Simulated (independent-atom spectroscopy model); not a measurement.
## Na₂Ti₂Sb₂O: X-ray fluorescence

Material: Na₂Ti₂Sb₂O, density 4.666 g/cm³ (from a cell in the Crystallography Open Database). Simulated primary fluorescence of a thick homogeneous sample (Sherman equation, xraylib cascade cross sections); no secondary enhancement or detector response. Only a fixed set of main lines is modelled (Kα, Kβ; from Sc Lℓ, Lη, Lα, Lβ1-4,6,15, Lγ1-3; from Gd Mα and Mβ, which are rough), and Siegbahn partners within 80 eV are merged at their weighted mean. Lines under 1 keV or 0.3 % are left out.

Conditions: 30 keV photons, incidence 45°, take-off 45° from the surface.

```
energy (keV)  assignment  relative intensity  depth (μm)
       3.188       Sb Lℓ                 2.8         3.2
       3.437       Sb Lη                 1.3         3.9
       3.604    Sb Lα1,2               100.0         4.4
       3.844      Sb Lβ1                59.5         5.2
       3.915    Sb Lβ3,4                66.3         5.4
       3.980      Sb Lβ6                 1.0         5.7
       4.101   Sb Lβ2,15                17.5         6.1
       4.349      Sb Lγ1                 4.2         2.8
       4.509    Ti Kα1,2                97.9         2.3
       4.600    Sb Lγ2,3                 6.1         2.4
       4.932    Ti Kβ1,3                13.8         2.5
```

The depth is the 1/e sampling depth of each line in this geometry.

No peak is listed for Na, O: its lines are not excited, lie outside the range or fall under the cut.
